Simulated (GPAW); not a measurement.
# CaGe2 (R-3m) in GPAW: notebook

The runs below take CaGe2 through single point, with RPBE, PBE, LDA.

All numbers are computed with GPAW 26.7.0; they aren't measurements. Logs are shortened: lines on timing, memory, paths and dates and some standing lists are left out, and cuts for length are marked. The log counts tension as positive stress, the text compression.

## Step 1: The crystal as given

It takes space group R-3m (No. 166, trigonal). Conventional cell: a = 3.975 Å, b = 3.975 Å, c = 15.743 Å, α = 90.00°, β = 90.00°, γ = 120.00°. Around Ge (site symmetry 3m) lie 3 Ge at 2.54 Å. Ca (site symmetry -3m) is surrounded by 8 Ge at 3.09 to 3.17 Å.

The cell comes from a database or a generator and needn't be the stable form of this composition.

## Step 2: Single point, RPBE

Contents of run.py:

```python
from ase.dft.bandgap import bandgap
from ase.io import write
from ase.spacegroup import crystal
from ase.units import GPa
from gpaw import GPAW, PW

# Ge 6c
# Ca 3a
atoms = crystal(['Ge', 'Ca'],
                basis=[[0.0, 0.0, 0.201476],
                       [0.0, 0.0, 0.0]],
                spacegroup=166, setting=1,  # R-3m
                cellpar=[3.97537255, 3.97537255, 15.74283177, 90.0, 90.0, 120.0],
                primitive_cell=True)

calc = GPAW(mode=PW(400),
            xc='RPBE',
            kpts={'size': (6, 6, 6), 'gamma': True},
            occupations={'name': 'fermi-dirac', 'width': 0.05},
            nbands=19,
            convergence={'density': 1e-05, 'energy': 1e-05},
            maxiter=80,
            txt='gpaw.txt')
atoms.calc = calc
energy = atoms.get_potential_energy()
forces = atoms.get_forces()
stress = atoms.get_stress()
calc.write('gs.gpw')
write('result.traj', atoms)
print(f'Energy: {energy:.6f} eV')
print('Forces (eV/A):')
print(forces.round(4))
print('Stress (GPa):', (stress / GPa).round(3))
print('Fermi level:', round(calc.get_fermi_level(), 4), 'eV')
print(f'Gap: {bandgap(calc)[0]:.4f} eV, direct: {bandgap(calc, direct=True)[0]:.4f} eV')
```

Potentials or basis: the program's PAW data sets (release 1.2.1) made for this functional, pw.

Started as:

```sh
> OMP_NUM_THREADS=1 python run.py
```

gpaw.txt:

```text
__  _  _
 | _ |_)|_||  |
 |__||  | ||/\| - 26.7.0

Input parameters:
  mode=PW(ecut=400.0),
  convergence={'density': 1e-05, 'energy': 1e-05},
  kpts=MonkhorstPack(size=(6, 6, 6), gamma=True),
  maxiter=80,
  nbands=19,
  occupations=Occupations(name='fermi-dirac', width=0.05),
  xc=XC(name='RPBE')

Diagonalizing LCAO Hamiltonian
Converting LCAO to pw mode

       Ge

       Ge

       Ca

Atoms  # Å, Bohr magnetons
|   | symbol |        x |        y |         z |    initial magnetic moments |
|---|--------|----------|----------|-----------|-----------------------------|
| 0 |     Ge | 0.000000 | 0.000000 |  3.171803 | ( 0.0000,  0.0000,  0.0000) |
| 1 |     Ge | 0.000000 | 0.000000 | 12.571029 | ( 0.0000,  0.0000,  0.0000) |
| 2 |     Ca | 0.000000 | 0.000000 |  0.000000 | ( 0.0000,  0.0000,  0.0000) |

Unit cell  # Å
| periodic |         x |         y |        z |  lengths |    angles |
|----------|-----------|-----------|----------|----------|-----------|
|      yes |  1.987686 |  1.147591 | 5.247611 | 5.727589 | 40.612402 |
|      yes | -1.987686 |  1.147591 | 5.247611 | 5.727589 | 40.612402 |
|      yes | -0.000000 | -2.295182 | 5.247611 | 5.727589 | 40.612402 |

Number of symmetries: 12
Symmetry operations  # r_c * U_cc + t_c -> r_c
|    | kind |            matrix            |
|----|------|------------------------------|
|  0 |  E   |  1, 0, 0,  0, 1, 0,  0, 0, 1 |
|  1 |  σ   |  1, 0, 0,  0, 0, 1,  0, 1, 0 |
|  2 |  σ   |  0, 1, 0,  1, 0, 0,  0, 0, 1 |
|  3 |  C3  |  0, 1, 0,  0, 0, 1,  1, 0, 0 |
|  4 |  C3  |  0, 0, 1,  1, 0, 0,  0, 1, 0 |
|  5 |  σ   |  0, 0, 1,  0, 1, 0,  1, 0, 0 |
|  6 |  C2  |  0, 0,-1,  0,-1, 0, -1, 0, 0 |
|  7 |  S6  |  0, 0,-1, -1, 0, 0,  0,-1, 0 |
|  8 |  S6  |  0,-1, 0,  0, 0,-1, -1, 0, 0 |
|  9 |  C2  |  0,-1, 0, -1, 0, 0,  0, 0,-1 |
| 10 |  C2  | -1, 0, 0,  0, 0,-1,  0,-1, 0 |
| 11 |  i   | -1, 0, 0,  0,-1, 0,  0, 0,-1 |

BZ-sampling:
  Number of BZ points: 216
  Number of IBZ points: 32

  Monkhorst-Pack size: [6, 6, 6]
  Monkhorst-Pack shift: [0.08333333333333333, 0.08333333333333333, 0.08333333333333333]

K-points  # in reciprocal-cell coordinates
|     |                                coordinates |     weight |
|-----|--------------------------------------------|------------|
|   0 | (  0.00000000,   0.00000000,   0.00000000) | 0.00462963 |
|   1 | (  0.16666667,   0.00000000,  -0.16666667) | 0.02777778 |
|   2 | (  0.16666667,   0.00000000,   0.00000000) | 0.02777778 |
|   3 | (  0.16666667,   0.16666667,  -0.16666667) | 0.02777778 |
|   4 | (  0.16666667,   0.16666667,   0.00000000) | 0.02777778 |
|   5 | (  0.16666667,   0.16666667,   0.16666667) | 0.00925926 |
|   6 | (  0.33333333,  -0.16666667,  -0.16666667) | 0.02777778 |
|   7 | (  0.33333333,   0.00000000,  -0.33333333) | 0.02777778 |
|   8 | (  0.33333333,   0.00000000,  -0.16666667) | 0.05555556 |
|   9 | (  0.33333333,   0.00000000,   0.00000000) | 0.02777778 |
| ... |                                            |            |
|  31 | (  0.50000000,   0.50000000,   0.50000000) | 0.00462963 |

Plane wave coefficients: 1328
Cutoff: 400.0 eV

Spin-components: 1 (collinear spins)
Bands:           19
Projectors:      15
Spin-degeneracy: 2
Datatype:        complex128

Density:
  Valence electrons: 18.0
  Components: 1
  Grid points: [27 27 27]
  Charge: 0.0  # |e|

Potential:
  Grid points: [27 27 27]

species:
  Ge:
    name:    Germanium
    Z:       32.0
    valence: 4
    core:    28
    charge:  0.0  # [|e|]
    compensation charges:
      type: gauss
      rc: 0.32  # [Å]
      lmax: 2
    cutoffs:
      filter: 1.77  # [Å]
      core: 3.42  # [Å]
    projectors
    | kind |    occ | energy [eV] | rcut [Å] |
    |------|--------|-------------|----------|
    |   4s |  2.000 |     -11.662 |    1.005 |
    |   4p |  2.000 |      -3.859 |    1.005 |
    |    s |        |      15.549 |    1.005 |
    |    p |        |      23.352 |    1.005 |
    |    d |        |       0.000 |    1.005 |

    Using partial waves for Ge as LCAO basis

  Ca:
    name:    Calcium
    Z:       20.0
    valence: 10
    core:    10
    charge:  0.0  # [|e|]
    compensation charges:
      type: gauss
      rc: 0.37  # [Å]
      lmax: 2
    cutoffs:
      filter: 2.10  # [Å]
      core: 1.17  # [Å]
    projectors
    | kind |    occ | energy [eV] | rcut [Å] |
    |------|--------|-------------|----------|
    |   3s |  2.000 |     -47.195 |    1.175 |
    |   4s |  2.000 |      -3.734 |    1.175 |
    |   3p |  6.000 |     -28.058 |    1.154 |
    |    p |        |      -0.847 |    1.154 |
    |    d |        |       0.000 |    0.937 |

    Using partial waves for Ca as LCAO basis

Reference energy: -132722.831725  # eV

eigensolver:
  PPCG
  Converge bands: occupied
  niter=2

density mixing:
  MSR1-Mixer
  Pratt-step length: 0.05
  Maximum mixing coefficient: 0.75
  Old densities: 10
  SVD Regularization: 0.005
  Good broyden scale: 1.0
  Trust region scale: 1.0
  Backstep threshold: 4.0
  History deletion threshold: 6.0
  Fourier metric: weight=20.0, sigma=0.015

occupation numbers:
  Fermi-Dirac:
    width: 0.0500  # eV

poisson solver:
  ecut: 3200.0  # eV

xc functional:
  name: RPBE with 2 nearest neighbor stencil

convergence criteria:
- Maximum integral of absolute [dens]ity change: 1e-05 electrons / valence electron
- Maximum [total energy] change in last 3 cyles: 1e-05 eV / valence electron
- Maximum integral of absolute [eigenst]ate change: 4e-08 eV^2 / valence electron
maximum number of iterations: 80

SCF iterations
|iter     | |      energy | eigst |  dens |
|---------|-|-------------|-------|-------|
|iter:   1| |  -11.355831 | +0.06 |       |
|iter:   2| |  -11.462170 | -1.39 | -1.11 |
|iter:   3| |  -11.549979 | -2.67 | -1.14 |
|iter:   4| |  -11.558740 | -3.27 | -1.37 |
|iter:   5| |  -11.464658 | -2.81 | -1.63 |
|iter:   6| |  -11.463530 | -4.15 | -2.17 |
|iter:   7| |  -11.463446 | -4.67 | -2.59 |
|iter:   8| |  -11.463448c| -6.25 | -3.44 |
|iter:   9| |  -11.463448c| -7.51c| -4.01 |
|iter:  10| |  -11.463448c| -7.74c| -4.76 |
|iter:  11| |  -11.463448c| -8.49c| -5.34c|

Converged in 11 steps
Energy contributions relative to reference atoms: (reference = -132722.831725)

Energy contributions:
  Kinetic:          25.398755
  Coulomb:         -19.656003
  Zero:             -0.552929
  External:          0.000000
  Xc:              -16.650556
  Entropy:          -0.005430
  Spinorbit:         0.000000
  ----------------------------
  Free energy:     -11.466163
  Extrapolated:    -11.463448

dipole moment: (-0.000000, 0.000000, -51.976272)  # |e|*Ang

Fermi level: 6.315
Eigenvalues  # (at kpt = [0.000, 0.000, 0.000])
| band index |      eig [eV] | occ [0-2] |
|------------|---------------|-----------|
|          0 |       -35.156 |     2.000 |
|          1 |       -16.163 |     2.000 |
|          2 |       -16.129 |     2.000 |
|          3 |       -16.129 |     2.000 |
|          4 |        -5.386 |     2.000 |
|          5 |         1.298 |     2.000 |
[... 9 lines left out ...]
|         15 |        10.832 |     0.000 |
|         16 |        10.832 |     0.000 |
|        ... |               |           |
|         18 |        14.065 |     0.000 |

No gap
No difference between direct/indirect transitions

Forces  # eV/Ang
|       x |        y |        z |
|---------|----------|----------|
| 0.00000 |  0.00000 |  0.24191 |  # Ge   0
| 0.00000 | -0.00000 | -0.24191 |  # Ge   1
| 0.00000 |  0.00000 |  0.00000 |  # Ca   2

Stress tensor  # eV/Ang^3
|         x |         y |         z |
|-----------|-----------|-----------|
| -0.019213 |  0.000000 | -0.000000 |
|  0.000000 | -0.019213 | -0.000000 |
| -0.000000 | -0.000000 | -0.019090 |

# Writing to gs.gpw (mode='')
```

Run time: 30 s. Hardware: 1 thread of Arm Neoverse V1, shared host; peak memory 0.16 GiB.

The run converged, but some of its settings lie outside the range that counts as converged, so its numbers aren't taken as properties of the crystal.

Results:

```yaml
Free_energy: -11.4662 eV
Pressure: 3.1 GPa
Largest_force: 0.242 eV/Å
Band_gap_on_the_k_mesh: none (metal or under the smearing width)
```

Caveat: the cutoff is short for stress and forces, so pressures can be off by a GPa or more.

## Step 3: Single point, PBE

Contents of run.py:

```python
from ase.dft.bandgap import bandgap
from ase.io import read, write
from ase.units import GPa
from gpaw import GPAW, PW

atoms = read('CaGe2.xyz')

calc = GPAW(mode=PW(600),
            xc='PBE',
            kpts={'size': (8, 8, 8), 'gamma': True},
            occupations={'name': 'methfessel-paxton', 'order': 0, 'width': 0.1},
            nbands=19,
            convergence={'density': 1e-05, 'energy': 1e-05},
            maxiter=150,
            txt='gpaw.txt')
atoms.calc = calc
energy = atoms.get_potential_energy()
forces = atoms.get_forces()
stress = atoms.get_stress()
calc.write('gs.gpw')
write('result.traj', atoms)
print(f'Energy: {energy:.6f} eV')
print('Forces (eV/A):')
print(forces.round(4))
print('Stress (GPa):', (stress / GPa).round(3))
print('Fermi level:', round(calc.get_fermi_level(), 4), 'eV')
print(f'Gap: {bandgap(calc)[0]:.4f} eV, direct: {bandgap(calc, direct=True)[0]:.4f} eV')
```

Contents of CaGe2.xyz:

```xyz
3
Lattice="1.9876862757 1.1475912063 5.2476105900 -1.9876862757 1.1475912063 5.2476105900 0.0000000000 -2.2951824126 5.2476105900" Properties=species:S:1:pos:R:3 pbc="T T T"
Ge     0.0000000000      0.0000000000      3.1718027737
Ge     0.0000000000      0.0000000000     12.5710289963
Ca     0.0000000000      0.0000000000      0.0000000000
```

Potentials or basis: GPAW PAW data sets (gpaw-data 1.2.1), pw.

Started as:

```sh
> OMP_NUM_THREADS=1 python run.py
```

gpaw.txt:

```text
__  _  _
 | _ |_)|_||  |
 |__||  | ||/\| - 26.7.0

Input parameters:
  mode=PW(ecut=600.0),
  convergence={'density': 1e-05, 'energy': 1e-05},
  kpts=MonkhorstPack(size=(8, 8, 8), gamma=True),
  maxiter=150,
  nbands=19,
  occupations=Occupations(name='methfessel-paxton', order=0, width=0.1),
  xc=XC(name='PBE')

Diagonalizing LCAO Hamiltonian
Converting LCAO to pw mode

       Ge

       Ge

       Ca

Atoms  # Å, Bohr magnetons
|   | symbol |        x |        y |         z |    initial magnetic moments |
|---|--------|----------|----------|-----------|-----------------------------|
| 0 |     Ge | 0.000000 | 0.000000 |  3.171803 | ( 0.0000,  0.0000,  0.0000) |
| 1 |     Ge | 0.000000 | 0.000000 | 12.571029 | ( 0.0000,  0.0000,  0.0000) |
| 2 |     Ca | 0.000000 | 0.000000 |  0.000000 | ( 0.0000,  0.0000,  0.0000) |

Unit cell  # Å
| periodic |         x |         y |        z |  lengths |    angles |
|----------|-----------|-----------|----------|----------|-----------|
|      yes |  1.987686 |  1.147591 | 5.247611 | 5.727589 | 40.612402 |
|      yes | -1.987686 |  1.147591 | 5.247611 | 5.727589 | 40.612402 |
[... 167 lines left out ...]

Energy contributions:
  Kinetic:          24.213799
  Coulomb:         -18.840049
  Zero:             -0.550815
  External:          0.000000
  Xc:              -17.326325
  Entropy:          -0.002634
  Spinorbit:         0.000000
  ----------------------------
  Free energy:     -12.506024
  Extrapolated:    -12.504707

dipole moment: (0.000000, -0.000000, -51.962118)  # |e|*Ang

Fermi level: 6.186
Eigenvalues  # (at kpt = [0.000, 0.000, 0.000])
| band index |      eig [eV] | occ [0-2] |
|------------|---------------|-----------|
|          0 |       -35.146 |     2.000 |
|          1 |       -16.214 |     2.000 |
|          2 |       -16.175 |     2.000 |
|          3 |       -16.175 |     2.000 |
|          4 |        -5.530 |     2.000 |
|          5 |         1.150 |     2.000 |
[... 9 lines left out ...]
|         15 |        10.684 |     0.000 |
|         16 |        10.684 |     0.000 |
|        ... |               |           |
|         18 |        13.942 |     0.000 |

No gap
No difference between direct/indirect transitions

Forces  # eV/Ang
|        x |        y |        z |
|----------|----------|----------|
| -0.00000 | -0.00000 |  0.19496 |  # Ge   0
|  0.00000 |  0.00000 | -0.19496 |  # Ge   1
|  0.00000 |  0.00000 | -0.00000 |  # Ca   2

Stress tensor  # eV/Ang^3
|         x |         y |         z |
|-----------|-----------|-----------|
| -0.009784 |  0.000000 |  0.000000 |
|  0.000000 | -0.009784 |  0.000000 |
|  0.000000 |  0.000000 | -0.009229 |

# Writing to gs.gpw (mode='')
```

stdout:

```text
Energy: -12.504707 eV
Forces (eV/A):
[[-0.    -0.     0.195]
 [ 0.     0.    -0.195]
 [ 0.     0.    -0.   ]]
Stress (GPa): [-1.568 -1.568 -1.479  0.     0.     0.   ]
Fermi level: 6.1857 eV
Gap: 0.0000 eV, direct: 0.0000 eV
```

It took 2 min on 1 thread of Arm Neoverse V1, shared host; peak memory 0.26 GiB.

Results:

| Property | Result |
| --- | --- |
| Free energy | -12.5060 eV |
| Pressure | 1.5 GPa |
| Largest force | 0.195 eV/Å |
| Band gap on the k mesh | none (metal or under the smearing width) |

Forces in eV/Å, atoms in the order of the input:
```
Ge   0.000  0.000  0.195
Ge   0.000  0.000 -0.195
Ca   0.000  0.000  0.000
```

## Step 4: Single point, LDA

run.py: that of step 3 with these lines changed.

```diff
@@ -1,3 +1,4 @@
+from ase import Atoms
 from ase.dft.bandgap import bandgap
-from ase.io import read, write
+from ase.io import write
 from ase.units import GPa
@@ -5,8 +6,15 @@
 
-atoms = read('CaGe2.xyz')
+atoms = Atoms(['Ge', 'Ge', 'Ca'],
+              cell=[[1.9876862757, 1.1475912063, 5.24761059],
+                    [-1.9876862757, 1.1475912063, 5.24761059],
+                    [0.0, -2.2951824126, 5.24761059]],
+              scaled_positions=[[0.201476, 0.201476, 0.201476],
+                                [0.798524, 0.798524, 0.798524],
+                                [0.0, 0.0, 0.0]],
+              pbc=True)
 
 calc = GPAW(mode=PW(600),
-            xc='PBE',
+            xc='LDA',
             kpts={'size': (8, 8, 8), 'gamma': True},
-            occupations={'name': 'methfessel-paxton', 'order': 0, 'width': 0.1},
+            occupations={'name': 'methfessel-paxton', 'order': 0, 'width': 0.02},
             nbands=19,
```

Potentials or basis: the program's PAW data sets (release 1.2.1) made for this functional, pw.

Started as:

```sh
> OMP_NUM_THREADS=1 python run.py
```

Run time: 2 min. Hardware: 1 thread of Arm Neoverse V1, shared host; peak memory 0.25 GiB.

The run converged. Its results:

| Quantity | Value |
| --- | --- |
| Free energy | -14.3243 eV |
| Pressure | -2.8 GPa |
| Largest force | 0.044 eV/Å |
| Band gap on the k mesh | none (metal or under the smearing width) |

Forces on the atoms (eV/Å):
```
Ge   0.000  0.000  0.044
Ge   0.000  0.000 -0.044
Ca   0.000  0.000  0.000
```

Stress tensor (GPa, compression positive):
```
-2.66  0.00  0.00
 0.00 -2.66  0.00
 0.00  0.00 -3.12
```

Levels at points of the mesh, in eV from the Fermi level:
```tsv
k point	band 7	band 8	band 9	band 10	band 11	band 12
(0.00, 0.00, 0.00)	-2.49	-0.83	-0.83	0.99	2.72	2.72
(0.50, 0.00, 0.00)	-2.63	-2.25	-1.79	-0.09	0.57	3.84
(0.50, 0.50, 0.00)	-3.66	-2.01	-2.00	0.22	2.08	2.84
(0.50, 0.50, 0.50)	-0.34	-0.34	0.11	1.39	1.47	1.47
```
